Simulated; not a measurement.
**LaAs: single point with PBE**

The system is LaAs.

```
La As
1.0
     3.90118    0.00000    0.00000
     0.00000    3.90118    0.00000
     0.00000    0.00000    3.38872
La As
1 1
Direct
  0.00000 0.00000 0.00000
  0.50000 0.50000 0.50000
```

The cell comes from a database or a generator and needn't be the stable form of this composition.

- Program: an electronic-structure code
- Task: single point
- Functional: PBE
- Potentials or basis: all-electron LAPW, scalar-relativistic
- Cutoff: 152 eV (chosen from the basis error)
- Basis error allowed: 0.001 eV/atom
- k mesh: 7 × 7 × 8
- Occupations: gaussian, width 0.02 eV
- Spin: no spin polarisation

The pressure is 0.0 GPa and the band gap on the k mesh is none (metal or under the smearing width).

Stress tensor (GPa, compression positive):
```
-0.54  0.00  0.00
 0.00 -0.54  0.00
 0.00  0.00  1.19
```

Levels at points of the mesh, in eV from the Fermi level:
```tsv
k point	band 24	band 25	band 26	band 27	band 28	band 29
(0.00, 0.00, 0.00)	-1.01	-0.92	-0.50	-0.50	0.97	1.84
(0.00, 0.00, -0.50)	-4.50	-1.49	-1.49	0.49	1.37	1.83
```

Wall time 3.4 s on 2 threads of Intel(R) Xeon(R) 6975P-C (Granite Rapids), on a shared host, peak memory 0.37 GiB.

Spin-orbit coupling is left out, which matters for the levels of La.
